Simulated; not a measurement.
**K₂LiAlH₆: pressure against volume**

K₂LiAlH₆, Fm-3m, a = 7.830 Å. The structure is a Materials Project entry; whether it is the stable form wasn't checked. The program: PBE, PAW, 420 eV, Γ-centred 6×6×6 mesh on 10 atoms, Gaussian smearing 0.02 eV; no spin polarisation. Shape and atoms are relaxed at each volume; pressure is positive in compression.

```
V (Å³/atom) P (GPa)
     10.561     4.88
     10.921     3.39
     11.281     2.09
     11.641     0.97
     12.001     0.02
     12.361    -0.81
     12.721        ?
     13.201    -2.30
```

**Question.** Take V0 = 12.001 Å³/atom, count pressures from its P0 = 0.02 GPa, fit the third-order Birch–Murnaghan form to the other rows, and predict the missing pressure.

**Answer.** With the Eulerian strain f = ½[(V0/V)^(2/3) − 1] and y = (P − P0)/[3f(1 + 2f)^(5/2)], the form is the line y = B0 + 1.5 B0 (B0′ − 4) f. Rows (f, y): 0.04448, 29.43; 0.03244, 29.59; 0.02105, 29.57; 0.01026, 29.34; -0.00976, 29.78; -0.03078, 29.45. Means f = 0.01128, y = 29.527; Σ(Δf)² = 0.003858, ΣΔfΔy = -0.003361; the slope is their ratio. y = 29.54 − 0.8711 f GPa, so B0 = 29.5 GPa and B0′ = 4 + 2 × (-0.8711)/(3 × 29.54) = 3.98. At V = 12.721, f = -0.01905, y = 29.557 and P = -1.51 GPa. The run gave -1.51 GPa, the same to the digits shown.

Wall-clock times with 10 atoms in the input, where recorded: PBE cell relaxation, 3.1 s; PBE relaxation (7 runs), 2.9 to 4.1 s each. They ran on 2 threads of Arm Neoverse V2. Each time covers all that its run computed. The hosts were shared with other jobs. The program was a development build.
